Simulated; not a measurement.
LaN: equation of state with LDA

The system is LaN.

```
La N
1.0
     4.45848    0.00000    0.00000
     0.00000    4.45848    0.00000
     0.00000    0.00000    3.75611
La N
2 2
Cartesian
  0.0000 2.2292 2.7739
  2.2292 0.0000 0.9822
  0.0000 0.0000 0.0000
  2.2292 2.2292 0.0000
```

The cell comes from a database or a generator and needn't be the stable form of this composition.

```
Program             : unnamed code
Task                : equation of state
Functional          : LDA
Potentials or basis : built-in PAW
Cutoff              : 420 eV
Density cutoff      : 1680 eV
k mesh              : 6 × 6 × 7
Occupations         : fermi-dirac, width 0.05 eV
Spin                : no spin polarisation
```

```
Equilibrium volume                        : 17.58 Å³/atom (rough: see the caveat)
Bulk modulus at fixed shape and positions : 126 GPa (rough)
```

Energy against volume, from the lowest point:
| volume (Å³/atom) | energy (meV/atom) |
| --- | --- |
| 17.546 | 0.00 |
| 17.919 | 2.44 |
| 18.293 | 10.52 |
| 18.666 | 23.69 |
| 19.039 | 41.41 |
| 19.413 | 63.21 |
| 19.786 | 88.68 |

All runs of the series together: 23 s on 2 threads of Arm Neoverse V1 (shared host).

Caveat: the minimum lies near or beyond the end of the volumes run; the cell was scaled at fixed shape and fractional positions, which overstates the stiffness of a crystal with free parameters, most of all of layers and chains. The run has no spin-orbit coupling, so splittings on La are missing.
